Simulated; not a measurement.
**Calculated gradients around a point defect for ZrO2 with Ge replacing Zr**

Defect: Ge replacing Zr, neutral cell, 24 atoms; a supercell of ZrO2 (fluorite type, Fm-3m) built from a COD entry (the entry's cell lengths or inner coordinates differ somewhat from later room-temperature determinations), with all atoms left at the host's positions.

Space group Fm-3m (No. 225); a = 10.1400 Å.

| site | Wyckoff | site symmetry | x | y | z |
| --- | --- | --- | --- | --- | --- |
| Ge | 4a | m-3m | 0.0000 | 0.0000 | 0.0000 |
| Zr2 | 24d | m.mm | 0.2500 | 0.2500 | 0.0000 |
| Zr8 | 4b | m-3m | 0.5000 | 0.5000 | 0.5000 |
| O9 | 32f | .3m | 0.1250 | 0.1250 | 0.1250 |
| O12 | 32f | .3m | 0.6250 | 0.3750 | 0.3750 |

One atom of each set is listed; the run and its k-mesh use a cell of 24 atoms with edges of 7.17, 7.17, 7.17 Å.

Computed with an electronic-structure code: DFT, PBE, plane waves and PAW, scalar-relativistic, 420 eV cutoff, Γ-centred 3×3×3 k-points, Fermi–Dirac smearing 0.01 eV.

Conventions: |V_zz| ≥ |V_yy| ≥ |V_xx|, η = (V_xx − V_yy)/V_zz, C_Q = eQV_zz/h.

Moments used: Q(73Ge) = -196.0 mb; Q(17O) = -25.58 mb; Q(91Zr) = -176.0 mb.

Question: List the sites by distance from the defect with their parameters.

Answer: The run is not spin-polarised.

| site | atoms alike | distance (Å) | to the next image (Å) | V_zz (10²¹ V/m²) | η | C_Q (MHz) |
| --- | --- | --- | --- | --- | --- | --- |
| Ge | 1 | 0.00 | 7.17 | 0.00 | – | 0 |
| O9 | 8 | 2.20 | 5.52 | 4.72 | 0.00 | -2.92 |
| Zr2 | 6 | 3.59 | 3.59 | -1.57 | 0.11 | 6.69 |
| O12 | 8 | 4.20 | 4.20 | 0.92 | 0.00 | -0.572 |
| Zr8 | 1 | 5.07 | 5.07 | 0.00 | – | 0 |

In the pure host every site is cubic and has no gradient, so all of these come from the defect and its images.

The impurity has 8 O at 2.20 Å.

The defect repeats with the cell of 24 atoms, so it feels its images. Zr2, O12 and Zr8 lie about as near to a second image as to the first, so V_zz and η there (zeros too) aren't those beside a lone defect. This high-symmetry form of ZrO2 is unstable when cold, to shifts of the oxygen columns, towards the tetragonal form. The symmetry of the cell holds that distortion back, wholly or in part, and it would change the field gradients, the more the larger the distortion. Without spin–orbit coupling (the program notes it for Zr) the gradients can shift by some per cent, and by up to a factor of two as the program warns. With a gap of 0.9 eV on this mesh, small gradients can still move by 0.1 × 10²¹ V/m² or more as the k-mesh gets denser. The neighbours have not yet relaxed around the defect (largest force 0.88 eV/Å), and relaxing can change the values around it severalfold.

The run behind this (24 atoms in its input) took 21 s (wall time) on one thread of Arm Neoverse V1. Command: `dft run input.yaml --threads 1 --pin off --max-ram 2560MiB --backend cpu --events-out ev --progress --plain --runs-dir out`. The machine was shared with other jobs. The program was a development build.
